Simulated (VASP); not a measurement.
A run of VASP 6.6.1 is set up as follows.

The input INCAR:

```
SYSTEM = GaP
PREC = Accurate ; ENCUT = 520
EDIFF = 1E-6 ; ISMEAR = -1
SIGMA = 0.05 ; LREAL = .False.
LASPH = .True. ; NELM = 60
ALGO = Normal ; ISIF = 2
LWAVE = .False. ; LCHARG = .False.
GGA = PS ; NBANDS = 26
```

KPOINTS

```
Automatic mesh
0
Gamma
  8 8 4
  0 0 0
```

Contents of POSCAR:

```
GaP
1.0
    3.8159347595      0.0000000000      0.0000000000
   -1.9079673797      3.3046964409      0.0000000000
    0.0000000000      0.0000000000      6.2904285451
Ga P
2 2
Direct
    0.3333333333      0.6666666667      0.0000544900
    0.6666666667      0.3333333333      0.5000544900
    0.3333333333      0.6666666667      0.3739455100
    0.6666666667      0.3333333333      0.8739455100
```

Potentials or basis: VASP PAW PBE potentials, release 64 (Ga_d, P).

Run with:

```console
$ cat potpaw_PBE.64/Ga_d/POTCAR potpaw_PBE.64/P/POTCAR > POTCAR
$ mpirun -np 1 vasp_std > vasp.out
```

Estimate the largest force.

0.004 eV/Å.

What does it give for the band gap on the k mesh?

1.33 eV, direct.

What does it give for the pressure?

1.1 GPa.

Forces in eV/Å, atoms in the order of the input:
```
Ga   0.000  0.000  0.004
Ga   0.000  0.000  0.004
P    0.000  0.000 -0.004
P    0.000  0.000 -0.004
```

Caveat: the PAW data sets were made with another functional, which shifts forces and pressure a little. A k mesh can miss the band edges.

Run time: the PBEsol single point behind this (4 atoms in its input) took 34 s (wall time) on one MPI rank of Intel Xeon 6975P-C (Granite Rapids). The host was shared, so the time is rough.
